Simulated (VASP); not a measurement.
## SrB6 under changes of volume

One of the cells (10.719 Å³/atom); the others are scaled copies at fixed shape and fractional positions:

```xyz
7
Lattice="4.2177 0.0000 0.0000 0.0000 4.2177 0.0000 0.0000 0.0000 4.2177" Properties=species:S:1:pos:R:3 pbc="T T T"
Sr    0.0000    0.0000    0.0000
B     2.1089    3.3447    2.1089
B     2.1089    0.8731    2.1089
B     3.3447    2.1089    2.1089
B     0.8731    2.1089    2.1089
B     2.1089    2.1089    3.3447
B     2.1089    2.1089    0.8731
```

```yaml
Program: VASP 6.6.1
Functional: PBEsol
Potentials_or_basis: VASP PAW PBE potentials, release 64 (Sr_sv, B)
Cutoff: 520 eV
k_mesh: 6 × 6 × 6
Occupations: fermi-dirac, width 0.05 eV
Spin: no spin polarisation
```

| volume (Å³/atom) | energy over the lowest point (meV/atom) | pressure (GPa) | largest force (eV/Å) |
| --- | --- | --- | --- |
| 9.878 | 18.06 | 10.6 | 1.514 |
| 10.088 | 6.61 | 6.7 | 1.330 |
| 10.298 | 0.06 | 3.1 | 1.156 |
| 10.719 | 0.00 | -3.1 | 0.840 |
| 10.929 | ? | ? | ? |
| 11.139 | 14.91 | -8.3 | 0.560 |

Task: What does the run at 10.929 Å³/atom give?

Result: Energy over the lowest point 5.76 meV/atom; pressure -5.8 GPa; largest force 0.696 eV/Å.

Worked out: A Birch-Murnaghan fit of order 3 (a polynomial in V^(-2/3)) to the other rows has its minimum at 10.51 Å³/atom with B0 = V·E''(V) = 156 GPa and B' = 3.5 at fixed shape and positions, which overstates the stiffness. It gives 5.75 meV/atom at 10.929 Å³/atom, against the run's 5.76, and -dE/dV = -5.7 GPa, against -5.8.

Energies are extrapolated to zero smearing.

Caveats: the PAW data sets were made with another functional, which shifts forces and pressure a little.

Cost: 6 timed runs behind this (PBEsol equation of state; inputs of 7 atoms) took 15 to 24 s of wall time each (median 21 s), on 2 MPI ranks of AMD EPYC 7R13 (Zen 3). Launch command: `mpirun -np 2 vasp_std > vasp.out`. The hosts were shared, so the times are rough.
